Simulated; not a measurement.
CrCuSe2:

```
CELL_PARAMETERS angstrom
1.83800 1.06117 6.45667
-1.83800 1.06117 6.45667
0.00000 -2.12234 6.45667
ATOMIC_POSITIONS crystal
Se 0.26100 0.26100 0.26100
Se 0.73900 0.73900 0.73900
Cu 0.85600 0.85600 0.85600
Cr 0.00000 0.00000 0.00000
```

Base run:

- Program: an electronic-structure code
- Functional: PBE
- Potentials or basis: built-in PAW
- Cutoff: 420 eV (not typed: the program's choice for these potentials)
- k mesh: 9 × 9 × 9
- Occupations: fermi-dirac, width 0.05 eV
- Spin: no spin polarisation

Its results: band gap on the k mesh none (metal or under the smearing width); pressure -3.9 GPa; largest force 0.789 eV/Å.

**Question.** The run is repeated on the same cell with these changes: spin from no spin polarisation to collinear spin, random start. What comes out?

**Answer.** Band gap on the k mesh 0.15 eV, indirect (least direct gap 0.54 eV); pressure 1.8 GPa; net moment 3.00 μB per cell; site moments Se -0.03, -0.07; Cu -0.00; Cr +2.80 μB; largest force 0.794 eV/Å.

Caveats: odd divisions of the mesh miss points on the zone boundary, where band edges often lie, so the gap on the mesh can be too wide (some runs).

A k mesh can miss the band edges.

Of two timed runs behind this (PBE single point; inputs of 4 atoms), the shorter took 9.8 s of wall time and the longer 48 s, on 2 threads of Arm Neoverse V2. Launch command: `dft run input.yaml --threads 2 --pin off --max-ram 5632MiB --backend cpu --events-out ev --progress --plain --runs-dir out`. The hosts were shared, and the program was a development build.
